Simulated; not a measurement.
input.yaml

```yaml
crystal:
  lattice:
    - [1.6569005749, 0.956611993, 5.8094519239]
    - [-1.6569005749, 0.956611993, 5.8094519239]
    - [0.0, -1.9132239859, 5.8094519239]
  atoms:
    - { symbol: Sr, position: [0.0, 0.0, 0.0] }
    - { symbol: Zr, position: [0.5, 0.5, 0.5] }
    - { symbol: "N", position: [0.766055558, 0.766055558, 0.766055558] }
    - { symbol: "N", position: [0.233944442, 0.233944442, 0.233944442] }
basis:
  ecutwfc: 420
kpoints:
  mp_grid: { grid: [12, 12, 12] }
hamiltonian:
  xc: pbe
scf:
  occupations: { method: gaussian, width: 0.01 }
output:
  forces: true
  stress: true
  eigenvalues: true
  write_density: true
  write_potential: true
  elf: true
  volumetric_format: npy
relax:
  adjacent_minimum: "off"
  f_tol: 0.01
  max_steps: 30
  cell: { stress_tol: 0.1, fix: [volume] }
```

Run as
```bash
dft run input.yaml --threads 1 --pin off --max-ram 2560MiB --backend cpu --events-out ev --progress --plain --runs-dir out
```

Computed with an electronic-structure code, DFT PBE, scalar-relativistic, plane waves, PAW.

From the run's log, abridged:

```
Pseudopotentials: kind: paw
Pseudopotential: Sr, paw, valence charge 10, recommended cutoff 420 eV (normal)
Pseudopotential: Zr, paw, valence charge 12, recommended cutoff 420 eV (normal)
Pseudopotential: N, paw, valence charge 5, recommended cutoff 420 eV (normal)
Functional definition: PBE
Crystal: 4 atoms, lattice volume = 55.248 Å³
Basis set: ecut = 420 eV, 1093 PW (Γ), FFT grids on a1−a2, a2, −a2+a3, exchange–correlation on 48×90×48 points (8 copies of the dense FFT grid, shifted against one another)
Bands: 20, of which v1, the nominal top of the filled ones, is band 16 counted from 1 (15 counted from 0)
Symmetry: 12 space group operations
Space group: R-3m (ITA 166), of the structure as read, at distance tolerance 3.8e-5 Å
k-points: 189 of 1728
Initial density: superposition of atomic densities (neutral atoms: chi_scale 0, normalization atom), corrected by the library's trained network
Initial wavefunctions: pseudopotential atomic-orbital guess
Functional: x = pbe(κ = 0.804, μ = 0.21951497), c = pbe(β = 0.06672455)
SCF iter   1: F=—  HF=-8501.197854 eV  |F-HF|=—  |Δ(HF+E_count)|=         —  Δρ=1.39e-3  dr2=1.08e-3  ethr=1.77e-3  ⟨swp⟩=8.3  Hψ=22912  notcnv=0
SCF iter   2: F=—  HF=-8501.197747 eV  |F-HF|=—  |Δ(HF+E_count)|=   1.07e-4  Δρ=7.03e-4  dr2=1.56e-4  ethr=3.39e-6  ⟨swp⟩=3.0  Hψ=10180  notcnv=0
SCF iter   3: F=—  HF=-8501.197745 eV  |F-HF|=—  |Δ(HF+E_count)|=   2.70e-6  Δρ=1.34e-4  dr2=4.27e-6  ethr=4.87e-7  ⟨swp⟩=2.0  Hψ=6598  notcnv=0
SCF iter   4: F=—  HF=-8501.197755 eV  |F-HF|=—  |Δ(HF+E_count)|=   1.01e-5  Δρ=5.33e-5  dr2=1.55e-6  ethr=1.33e-8  ⟨swp⟩=2.8  Hψ=6752  notcnv=0
SCF iter   5: F=—  HF=-8501.197755 eV  |F-HF|=—  |Δ(HF+E_count)|=   5.61e-7  Δρ=2.04e-5  dr2=3.90e-7  ethr=4.84e-9  ⟨swp⟩=2.2  Hψ=5261  notcnv=0
SCF iter   6: F=-8501.197755 eV  HF=-8501.197755 eV  |F-HF|=1.34e-8  |Δ(HF+E_count)|=   1.55e-8  Δρ=8.77e-6  dr2=4.52e-8  ethr=3.13e-10  ⟨swp⟩=9.5  Hψ=26275  notcnv=0
SCF 1 converged in 6 iterations: F = -8501.197755 eV  dr2 = 4.52e-8
relax step   1: F+E_penalty+E_count = -8501.19775544 eV  Δ(F+E_penalty+E_count) = +0.000e0 eV  max|allowed force component| = 1.456e-1 eV/Å  Δτ_max = 0.0000 Å  P = +10.902 GPa  Ω = 55.248 Å³  fix = [volume]  reactions: volume +10.902 GPa (6 SCF iters, dr2 threshold 1.00e-7 eV, accepted)
Initial density: handed on by an earlier stage of this run
Initial wavefunctions: those handed on with the density
SCF iter   1: F=—  HF=-8501.197437 eV  |F-HF|=—  |Δ(HF+E_count)|=         —  Δρ=9.17e-4  dr2=1.02e-3  ethr=3.23e-6  ⟨swp⟩=2.1  Hψ=26095  notcnv=0
SCF iter   2: F=—  HF=-8501.197330 eV  |F-HF|=—  |Δ(HF+E_count)|=   1.08e-4  Δρ=4.59e-4  dr2=3.96e-4  ethr=3.18e-6  ⟨swp⟩=2.5  Hψ=6163  notcnv=0
SCF iter   3: F=—  HF=-8501.197245 eV  |F-HF|=—  |Δ(HF+E_count)|=   8.48e-5  Δρ=2.25e-4  dr2=1.04e-5  ethr=1.24e-6  ⟨swp⟩=2.0  Hψ=5088  notcnv=0
SCF iter   4: F=-8501.197252 eV  HF=-8501.197252 eV  |F-HF|=1.87e-8  |Δ(HF+E_count)|=   7.49e-6  Δρ=2.59e-5  dr2=2.17e-7  ethr=3.24e-8  ⟨swp⟩=2.1  Hψ=5559  notcnv=0
SCF iter   5: F=-8501.197252 eV  HF=-8501.197252 eV  |F-HF|=3.12e-9  |Δ(HF+E_count)|=   5.82e-8  Δρ=5.13e-6  dr2=6.16e-9  ethr=6.79e-10  ⟨swp⟩=2.0  Hψ=5339  notcnv=0
SCF iter   6: F=-8501.197252 eV  HF=-8501.197252 eV  |F-HF|=4.00e-11  |Δ(HF+E_count)|=   5.11e-9  Δρ=1.10e-6  dr2=5.33e-10  ethr=1.93e-11  ⟨swp⟩=6.1  Hψ=24546  notcnv=0
SCF 2 converged in 6 iterations: F = -8501.197252 eV  dr2 = 5.33e-10
relax step   2: F+E_penalty+E_count = -8501.19725241 eV  Δ(F+E_penalty+E_count) = +5.030e-4 eV  max|allowed force component| = 1.497e-1 eV/Å  Δτ_max = 0.0151 Å  P = +10.477 GPa  Ω = 55.248 Å³  fix = [volume]  (6 SCF iters, dr2 threshold 4.00e-7 eV, rejected (line search))
SCF iter   1: F=—  HF=-8501.198854 eV  |F-HF|=—  |Δ(HF+E_count)|=         —  Δρ=5.18e-4  dr2=2.09e-4  ethr=7.22e-7  ⟨swp⟩=3.3  Hψ=27831  notcnv=0
SCF iter   2: F=—  HF=-8501.198836 eV  |F-HF|=—  |Δ(HF+E_count)|=   1.79e-5  Δρ=2.32e-4  dr2=6.81e-5  ethr=6.53e-7  ⟨swp⟩=2.0  Hψ=5438  notcnv=0
SCF iter   3: F=—  HF=-8501.198828 eV  |F-HF|=—  |Δ(HF+E_count)|=   7.62e-6  Δρ=1.37e-4  dr2=4.42e-6  ethr=2.13e-7  ⟨swp⟩=2.0  Hψ=4914  notcnv=0
SCF iter   4: F=—  HF=-8501.198830 eV  |F-HF|=—  |Δ(HF+E_count)|=   2.31e-6  Δρ=2.60e-5  dr2=1.52e-7  ethr=1.38e-8  ⟨swp⟩=2.5  Hψ=5667  notcnv=0
SCF iter   5: F=—  HF=-8501.198831 eV  |F-HF|=—  |Δ(HF+E_count)|=   2.01e-7  Δρ=3.02e-6  dr2=2.29e-9  ethr=4.75e-10  ⟨swp⟩=2.2  Hψ=5639  notcnv=0
SCF iter   6: F=-8501.198831 eV  HF=-8501.198831 eV  |F-HF|=8.73e-11  |Δ(HF+E_count)|=   2.15e-9  Δρ=6.87e-7  dr2=1.22e-10  ethr=1.00e-12  ⟨swp⟩=8.0  Hψ=22050  notcnv=0
SCF 3 converged in 6 iterations: F = -8501.198831 eV  dr2 = 1.22e-10
relax step   3: F+E_penalty+E_count = -8501.19883054 eV  Δ(F+E_penalty+E_count) = -1.075e-3 eV  max|allowed force component| = 2.204e-3 eV/Å  Δτ_max = 0.0074 Å  P = +10.705 GPa  Ω = 55.248 Å³  energy of the carried Pulay correction = +3.668e-17 eV  fix = [volume]  reactions: volume +10.705 GPa (6 SCF iters, accepted)
SCF iter   1: F=—  HF=-8501.198833 eV  |F-HF|=—  |Δ(HF+E_count)|=         —  Δρ=1.15e-4  dr2=8.98e-6  ethr=4.67e-8  ⟨swp⟩=3.0  Hψ=27687  notcnv=0
SCF iter   2: F=—  HF=-8501.198837 eV  |F-HF|=—  |Δ(HF+E_count)|=   3.72e-6  Δρ=5.65e-5  dr2=2.54e-6  ethr=2.81e-8  ⟨swp⟩=2.1  Hψ=5760  notcnv=0
SCF iter   3: F=—  HF=-8501.198836 eV  |F-HF|=—  |Δ(HF+E_count)|=   2.70e-7  Δρ=3.14e-5  dr2=3.43e-7  ethr=7.95e-9  ⟨swp⟩=2.0  Hψ=4908  notcnv=0
SCF iter   4: F=-8501.198836 eV  HF=-8501.198836 eV  |F-HF|=1.21e-8  |Δ(HF+E_count)|=   9.39e-8  Δρ=1.21e-5  dr2=4.38e-8  ethr=1.07e-9  ⟨swp⟩=2.4  Hψ=5550  notcnv=0
SCF iter   5: F=-8501.198836 eV  HF=-8501.198836 eV  |F-HF|=8.11e-10  |Δ(HF+E_count)|=   2.40e-8  Δρ=2.22e-6  dr2=1.21e-9  ethr=1.37e-10  ⟨swp⟩=2.1  Hψ=5432  notcnv=0
SCF iter   6: F=-8501.198836 eV  HF=-8501.198836 eV  |F-HF|=1.27e-11  |Δ(HF+E_count)|=   1.12e-9  Δρ=2.30e-7  dr2=1.28e-11  ethr=3.78e-12  ⟨swp⟩=6.0  Hψ=23304  notcnv=0
SCF 4 converged in 6 iterations: F = -8501.198836 eV  dr2 = 1.28e-11
relax step   4: F+E_penalty+E_count = -8501.19883646 eV  Δ(F+E_penalty+E_count) = -5.922e-6 eV  max|allowed force component| = 1.200e-3 eV/Å  Δτ_max = 0.0001 Å  P = +10.690 GPa  Ω = 55.248 Å³  energy of the carried Pulay correction = +3.668e-17 eV  fix = [volume]  reactions: volume +10.690 GPa (6 SCF iters, accepted)
SCF iter   1: F=—  HF=-8501.198860 eV  |F-HF|=—  |Δ(HF+E_count)|=         —  Δρ=5.49e-5  dr2=2.14e-6  ethr=1.12e-8  ⟨swp⟩=3.0  Hψ=27122  notcnv=0
SCF iter   2: F=—  HF=-8501.198864 eV  |F-HF|=—  |Δ(HF+E_count)|=   4.43e-6  Δρ=2.71e-5  dr2=6.15e-7  ethr=6.68e-9  ⟨swp⟩=2.1  Hψ=5753  notcnv=0
SCF iter   3: F=—  HF=-8501.198864 eV  |F-HF|=—  |Δ(HF+E_count)|=   7.22e-8  Δρ=1.51e-5  dr2=7.69e-8  ethr=1.92e-9  ⟨swp⟩=2.0  Hψ=4908  notcnv=0
SCF iter   4: F=-8501.198864 eV  HF=-8501.198864 eV  |F-HF|=3.27e-9  |Δ(HF+E_count)|=   2.31e-8  Δρ=5.43e-6  dr2=8.19e-9  ethr=2.40e-10  ⟨swp⟩=2.5  Hψ=5908  notcnv=0
SCF iter   5: F=-8501.198864 eV  HF=-8501.198864 eV  |F-HF|=1.60e-10  |Δ(HF+E_count)|=   5.24e-9  Δρ=9.24e-7  dr2=1.97e-10  ethr=2.56e-11  ⟨swp⟩=2.1  Hψ=5413  notcnv=0
SCF iter   6: F=-8501.198864 eV  HF=-8501.198864 eV  |F-HF|=3.64e-12  |Δ(HF+E_count)|=  2.02e-10  Δρ=9.10e-8  dr2=2.13e-12  ethr=1.00e-12  ⟨swp⟩=5.2  Hψ=21043  notcnv=0
SCF 5 converged in 6 iterations: F = -8501.198864 eV  dr2 = 2.13e-12
relax step   5: F+E_penalty+E_count = -8501.19886418 eV  Δ(F+E_penalty+E_count) = -2.773e-5 eV  max|allowed force component| = 2.164e-6 eV/Å  Δτ_max = 0.0000 Å  P = +10.697 GPa  Ω = 55.248 Å³  energy of the carried Pulay correction = +8.070e-16 eV  fix = [volume]  reactions: volume +10.697 GPa (6 SCF iters, accepted)
Initial wavefunctions: pseudopotential atomic-orbital guess (no wavefunctions were taken with the density)
SCF iter   1: F=—  HF=-8501.198854 eV  |F-HF|=—  |Δ(HF+E_count)|=         —  Δρ=5.31e-6  dr2=8.40e-9  ethr=1.85e-6  ⟨swp⟩=3.1  Hψ=32954  notcnv=0
SCF iter   2: F=—  HF=-8501.198858 eV  |F-HF|=—  |Δ(HF+E_count)|=   3.86e-6  Δρ=3.44e-6  dr2=1.25e-8  ethr=2.63e-11  ⟨swp⟩=4.1  Hψ=12116  notcnv=0
SCF iter   3: F=—  HF=-8501.198858 eV  |F-HF|=—  |Δ(HF+E_count)|=  9.26e-10  Δρ=2.09e-6  dr2=1.28e-9  ethr=2.63e-11  ⟨swp⟩=2.0  Hψ=4898  notcnv=0
SCF iter   4: F=—  HF=-8501.198858 eV  |F-HF|=—  |Δ(HF+E_count)|=   2.46e-9  Δρ=1.41e-6  dr2=6.20e-10  ethr=4.00e-12  ⟨swp⟩=1.0  Hψ=3780  notcnv=0
SCF iter   5: F=-8501.198858 eV  HF=-8501.198858 eV  |F-HF|=1.82e-11  |Δ(HF+E_count)|=   2.40e-9  Δρ=1.48e-7  dr2=5.74e-12  ethr=1.94e-12  ⟨swp⟩=2.0  Hψ=5768  notcnv=0
SCF iter   6: F=-8501.198858 eV  HF=-8501.198858 eV  |F-HF|=0.00e0  |Δ(HF+E_count)|=  2.18e-11  Δρ=3.26e-8  dr2=3.34e-13  ethr=1.00e-12  ⟨swp⟩=5.0  Hψ=18497  notcnv=0
SCF 6 converged in 6 iterations: F = -8501.198858 eV  dr2 = 3.34e-13
SCF converged after 6 iterations
Free energy (F): -8501.198858 eV
Harris-Foulkes:  -8501.198858 eV  (|F-HF|=0.00e0)
Internal energy: -8501.198858 eV  (E = F + TS)
E sigma→0 (E₀):  -8501.198858 eV
Fermi energy:    13.000365 eV
--- Per-component energies (eV) ---
  E_band       = -75.872654
  E_kinetic    = 848.478634
  E_local      = -1428.256478  (includes V_loc(G=0)·N_el)
  E_nonlocal   = 370.359975
  E_hartree    = 401.905357
  E_xc         = -460.786593
  E_vxc        = -513.210304  (∫ρ·V_xc dr)
  E_paw        = -5901.548900  (= ΣΔE_a)
  E_vpaw       = -157.055406  (= ΣTr[D̂ρ^β])
  E_aug_tail   = 0.000207  (compensation charges beyond the density's cutoff)
  E_ewald      = -2331.351060
  E_smearing   =  0.000000  (= −TS)
--- Forces (eV/Å), atoms counted from 1 ---
  atom   1  Sr     0.00000000     0.00000000     0.00000000
  atom   2  Zr     0.00000000     0.00000000     0.00000000
  atom   3  N      0.00000000     0.00000000    -0.00000819
  atom   4  N      0.00000000     0.00000000     0.00000819
--- Stress (GPa, compression-positive) ---
       10.691292       0.000000       0.000000
        0.000000      10.691292       0.000000
        0.000000       0.000000      10.708648
  P = ⅓ Tr σ = 10.6971 GPa (106.971 kbar)
--- Band table (eV; the first three rows and the last of 189) ---
  k-point 0: bands = ["-35.0666", "-20.7165", "-13.3287", "-12.8211", "-12.8211", "-3.3417", "-2.1508", "-2.1508", "-0.5411", "1.9524", "8.5425", "9.9432", "9.9432", "12.7031", "12.8938", "12.8938", "15.4222", "15.6232", "15.6232", "17.1616"]
  k-point 1: bands = ["-35.0617", "-20.7010", "-13.3165", "-12.8737", "-12.8314", "-3.3100", "-2.3281", "-2.1768", "-0.3736", "1.8361", "8.7152", "10.0082", "10.0153", "12.3571", "12.6039", "12.7122", "15.4824", "15.7725", "15.8885", "17.3391"]
  k-point 2: bands = ["-35.0484", "-20.6582", "-13.2832", "-13.0143", "-12.8596", "-3.2171", "-2.7362", "-2.2470", "0.0030", "1.5543", "9.1213", "10.1252", "10.2032", "11.3688", "12.3428", "12.3829", "15.3143", "16.3973", "16.4755", "17.3767"]
  k-point 188: bands = ["-35.0666", "-20.7194", "-13.3099", "-12.8211", "-12.8211", "-3.6231", "-2.1518", "-2.1518", "0.6492", "0.9038", "9.6408", "10.1354", "10.1354", "10.9390", "12.3756", "12.3756", "15.9200", "15.9200", "16.2425", "16.5261"]
--- Relaxed structure (5 steps of the walk, 4 accepted, 1 SCFs on fresh bases) ---
  F+E_penalty+E_count = -8501.19885802 eV   max|allowed force component| = 8.193e-6 eV/Å   (the final SCF, on the basis selected at the relaxed cell)
  cell:  # Å, volume = 55.2483 Å³
    - [1.65647124, 0.95636411, 5.81246377]
    - [-1.65647124, 0.95636411, 5.81246377]
    - [0.0, -1.91272823, 5.81246377]
  atoms:
    - { symbol: Sr, position: [0.0, 0.0, 0.0] }
    - { symbol: Zr, position: [0.50000000, 0.50000000, 0.50000000] }
    - { symbol: N, position: [0.76562715, 0.76562715, 0.76562715] }
    - { symbol: N, position: [0.23437284, 0.23437284, 0.23437284] }
```

The relaxation met its thresholds.

It took 39 s on 1 thread of Intel(R) Xeon(R) 6975P-C (Granite Rapids), on a shared host, peak memory 0.52 GiB.